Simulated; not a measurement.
ZrSi₂: ideal shear of a crystal plane

Level of theory: DFT PBEsol, scalar-relativistic, plane waves, PAW. Cutoff 420 eV, Γ-centred 13×13×4 k-points, Gaussian smearing of 0.15 eV. No spin polarisation. Energies are free energies at this smearing, counted from the undisturbed cell; pressure is positive in compression.

The starting cell (relaxed at this level; it needn't be the usual structure):

```yaml
crystal:
  lattice:
    - [-3.67426, 0.00000, 0.00000]
    - [0.00000, 0.00000, -3.65677]
    - [0.00000, -14.56589, 0.00000]
  atoms:
    - { symbol: Zr, position: [0.00000, 0.25000, 0.39528] }
    - { symbol: Zr, position: [0.50000, 0.25000, 0.89528] }
    - { symbol: Zr, position: [0.00000, 0.75000, 0.60472] }
    - { symbol: Zr, position: [0.50000, 0.75000, 0.10472] }
    - { symbol: Si, position: [0.00000, 0.25000, 0.05396] }
    - { symbol: Si, position: [0.50000, 0.25000, 0.55396] }
    - { symbol: Si, position: [0.00000, 0.75000, 0.94604] }
    - { symbol: Si, position: [0.50000, 0.75000, 0.44604] }
    - { symbol: Si, position: [0.00000, 0.25000, 0.75023] }
    - { symbol: Si, position: [0.50000, 0.25000, 0.25023] }
    - { symbol: Si, position: [0.00000, 0.75000, 0.24977] }
    - { symbol: Si, position: [0.50000, 0.75000, 0.74977] }
```

The cut lies on the cell's a–b face, a (0 -1 0) plane (indices in the standard cell, whose axes needn't be the Cartesian ones shown) of area 13.44 Å², between layers 1.57 Å apart. Vector c is tilted by f times 1·a + 0·b (length 3.674 Å) with the atoms' Cartesian places fixed: one unrelaxed fault a cell. The traction is dγ/du, the slope of γ against the slip u in Å. Some rows repeat others by symmetry and weren't run.

| f | γ (mJ/m²) | traction (GPa) |
| --- | --- | --- |
| 0.0000 | 0 | 0.0 |
| 0.1000 | 291 | 16.0 |
| 0.2000 | 1164 | 31.0 |
| 0.3000 | 2504 | 38.9 |
| 0.4000 | 3726 | 26.5 |
| 0.5000 | 4286 | 0.0 |
| 0.6000 | 3726 | -26.5 |
| 0.7000 | 2504 | -38.9 |
| 0.8000 | 1164 | -31.0 |
| 0.9000 | 291 | -16.0 |

Task: Read off the first barrier and the stress needed to climb it, and compare with Frenkel's sinusoid.

Result: The first sampled maximum lies at f = 0.500, a slip of 1.84 Å, with γ ≈ 4286 mJ/m², which stands in for the unstable fault energy γ_us, and the steepest sampled slope before it is 38.9 GPa. A sinusoid γ = γ_us sin²(πu/λ) with its maximum there has λ = 3.67 Å and a largest slope πγ_us/λ = 36.6 GPa (1 mJ/m² per Å = 0.01 GPa).

Task: Is there a metastable fault on this line?

Result: Apart from points where γ returns to about zero, no local minimum shows among the samples, so at this sampling the line offers no fault for a dislocation to split on; a fault can still lie off the line.

The cut is rigid; relaxing the faces lowers these energies and usually the stresses.

In a metal these slopes depend on the k mesh and the smearing.

Cost: 6 runs of about 6.2 core-minutes in all, on Intel Xeon 6975P-C (Granite Rapids) (shared hosts).